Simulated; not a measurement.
## Strain response of MnRh

Method: DFT PBE, scalar-relativistic, plane waves, PAW. (420 eV cutoff, 14×14×14 k-mesh, Gaussian smearing of 0.10 eV, collinear spin)

Starting point, cell and atoms relaxed:

```yaml
crystal:
  lattice:
    - [3.03315, 0.00000, 0.00000]
    - [0.00000, 3.03315, 0.00000]
    - [0.00000, 0.00000, 3.03111]
  atoms:
    - { symbol: Mn, position: [0.00000, 0.00000, 0.00000] }
    - { symbol: Rh, position: [0.50000, 0.50000, 0.50000] }
```

Deformation: c alone is stretched, the rest of the cell is held and the atoms relax, all within the symmetry that the strain leaves. Energies are extrapolated to zero smearing. Stress is positive in compression, on the Cartesian axes of the cell above.

```
strain (%)  ΔE (meV/atom) a (Å) b (Å) c (Å)  σxx (GPa)  σyy (GPa)  σzz (GPa) moment (μB/cell)
      -3.0           11.3  3.033  3.033  2.940       4.71       4.71       8.92              4.07
      -2.0            4.9  3.033  3.033  2.970       3.05       3.05       5.76              4.08
      -1.0            1.2  3.033  3.033  3.001       1.48       1.48       2.82              4.09
      +0.0            0.0  3.033  3.033  3.031      -0.01      -0.01       0.07              4.10
      +1.0            1.1  3.033  3.033  3.061      -1.41      -1.41      -2.51              4.10
      +2.0            4.4  3.033  3.033  3.092      -2.71      -2.71      -4.94              4.11
      +3.0            9.7  3.033  3.033  3.122      -3.93      -3.93      -7.18              4.11
```

Cost: 7 of the runs behind this (PBE single point; inputs of 2 atoms) needed 34 to 37 s of wall time each (median 37 s), on one thread (processor not recorded). The program was a development build.
